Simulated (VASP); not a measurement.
# Si: surface energy

Si, slab, 12 atoms in the cell. PBEsol; PAW potentials Si (PBE set).

Crystal: Si, Fd-3m; Vacuum (Å): 12; k-point spacing in the plane (1/Å): 0.35; Face: (1 0 0); Atomic planes: 12; Free planes on each face: all; Starting cell: bulk cell relaxed first with the same functional.

## Input

INCAR.step1:
```
PREC     = Accurate       # precision mode
ENCUT    = 370            # plane-wave cutoff, eV
EDIFF    = 1E-7           # SCF threshold, eV
ISMEAR   = 0              # smearing method
SIGMA    = 0.05           # smearing width, eV
LREAL    = False          # projectors in reciprocal space
LASPH    = True           # aspherical terms in the spheres
ALGO     = Normal         # electronic algorithm
NELM     = 120            # most SCF steps
LWAVE    = False          # write WAVECAR
LCHARG   = False          # write CHGCAR
GGA      = PS             # functional
KPAR     = 4             
```

INCAR.step3, as INCAR.step1 but for:
```
+ LVHAR = True
+ LVACPOTAV = True
+ LDIPOL = True
+ IDIPOL = 3
+ DIPOL = 0.5 0.5 0.5
+ IBRION = 2
+ NSW = 80
+ EDIFFG = -0.005
+ ISIF = 2
```

KPOINTS.step1:
```
Automatic mesh
0
Gamma
  5 5 20
  0 0 0
```

KPOINTS.step2:
```
Automatic mesh
0
Gamma
  5 5 1
  0 0 0
```

POSCAR.step1:
```
Si
1.0
    3.8432280970      0.0000000000      0.0000000000
    0.0000000000      3.8432280970      0.0000000000
    1.9216140486      1.9216140486      2.7175726491
Si
2
Direct
    0.0000000000      0.0000000000      0.0000000000
    0.2500000000      0.7500000000      0.5000000000
```

POSCAR.step2:
```
Si
1.0
    3.8432280970      0.0000000000      0.0000000000
    0.0000000000      3.8432280970      0.0000000000
    0.0000000000      0.0000000000     26.9466495700
Si
12
Direct
    0.3750000000      0.3750000000      0.2730872461
    0.3750000000      0.8750000000      0.2226621898
    0.8750000000      0.8750000000      0.3739373590
    0.8750000000      0.3750000000      0.3235123026
    0.3750000000      0.3750000000      0.4747874718
    0.3750000000      0.8750000000      0.4243624153
    0.8750000000      0.8750000000      0.5756375847
    0.8750000000      0.3750000000      0.5252125282
    0.3750000001      0.3750000001      0.6764876974
    0.3750000001      0.8750000001      0.6260626410
    0.8750000001      0.8750000001      0.7773378102
    0.8750000001      0.3750000001      0.7269127539
```

Commands (each step's output is kept before the next begins):
```
cat potpaw_PBE.64/Si/POTCAR > POTCAR
cp INCAR.step1 INCAR
cp KPOINTS.step1 KPOINTS
cp POSCAR.step1 POSCAR
mpirun -np 4 vasp_std > vasp.out
rm WAVECAR CHG
cp KPOINTS.step2 KPOINTS
cp POSCAR.step2 POSCAR
mpirun -np 4 vasp_std > vasp.out
rm WAVECAR CHG
cp INCAR.step3 INCAR
mpirun -np 4 vasp_std > vasp.out
```

## Result

- Surface energy (J/m²): 2.29
- Surface energy, atoms not relaxed (J/m²): 2.29
- Work function, upper and lower face (eV): 5.41, 5.41

Work function: 5.41 eV on both faces.

Spacings from the top against the bulk: -2.3 %, -0.5 %, -0.6 %.

Limits: the face keeps the bulk's surface cell, so it can't reconstruct.

VASP 6.6.1 took 173 s on 4 cores (Intel Xeon 6975P-C (Granite Rapids)), a shared host.
